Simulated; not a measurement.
Runs of the program on CrAgO2. Symmetry: R-3m, No. 166, trigonal system. Conventional cell: a = 2.985 Å, b = 2.985 Å, c = 18.510 Å, α = 90.00°, β = 90.00°, γ = 120.00°. Around Cr (site symmetry -3m) lie 6 O at 2.00 Å. Ag (site symmetry -3m) is surrounded by 2 O at 2.07 Å. O (site symmetry 3m) has 3 Cr at 2.00 Å and 1 Ag at 2.07 Å as nearest neighbours.

```csv
level,spin,U,fixed moment (μB),gap on the mesh (eV),pressure (GPa),moment (μB),largest force (eV/Å)
PBE+U,"collinear, ferromagnetic start","Ag d U = 4 eV, Cr d U = 4 eV",4,-,13.0,4.00,0.56
LDA+U,"collinear, ferromagnetic start","Ag d U = 7 eV, Cr d U = 7 eV",2,-,-0.3,2.00,1.85
LDA+U,"collinear, random start","Ag d U = 7 eV, Cr d U = 7 eV",-,(a),(c),3.00,0.70
LDA+U,"collinear, ferromagnetic start","Ag d U = 6 eV, Cr d U = 6 eV",3,-,-2.8,3.00,0.69
PBE+U,"collinear, random start","Ag d U = 5 eV, Cr d U = 5 eV",-,(b),9.7,3.00,0.57
```

Alike in all rows: task single point; potentials or basis built-in PAW; cell as given; k mesh 7 × 7 × 7; cutoff (eV) 420; smearing gaussian 0.05 eV.

**Question.** Fill in the values left out.

**Answer.** (a) 2.28; (b) 2.10; (c) -1.7.

Caveats: the magnetic or orbital state may not be the lowest; a cell with one magnetic atom can't hold antiferromagnetic order, which such compounds often take; the total moment is fixed, so each spin has its own Fermi level (some runs); the thresholds are loose for stress (some runs); the PAW data sets come from PBE, with cores solved anew for the run's functional, which leaves a small shift of forces and pressure (some runs); odd divisions of the mesh miss points on the zone boundary, where band edges often lie, so the gap on the mesh can be too wide (some runs); forces of over 1 eV/Å show positions far from the minimum, so gaps and moduli don't describe the material at rest (some runs).

A k mesh can miss the band edges, and the runs leave out spin-orbit coupling on Ag.

Wall time of the runs with 4 atoms in the input: PBE+U single point (2 runs), 16 to 26 s each; LDA+U single point (3 runs), 18 to 25 s each. They ran on one thread of Intel Xeon at 2.3 GHz. Launch command: `dft run input.yaml --threads 1 --pin off --max-ram 3584MiB --backend cpu --events-out ev --progress --plain --runs-dir out`. The times give a sense of scale, and aren't a controlled comparison. The hosts were shared, and the program was a development build.
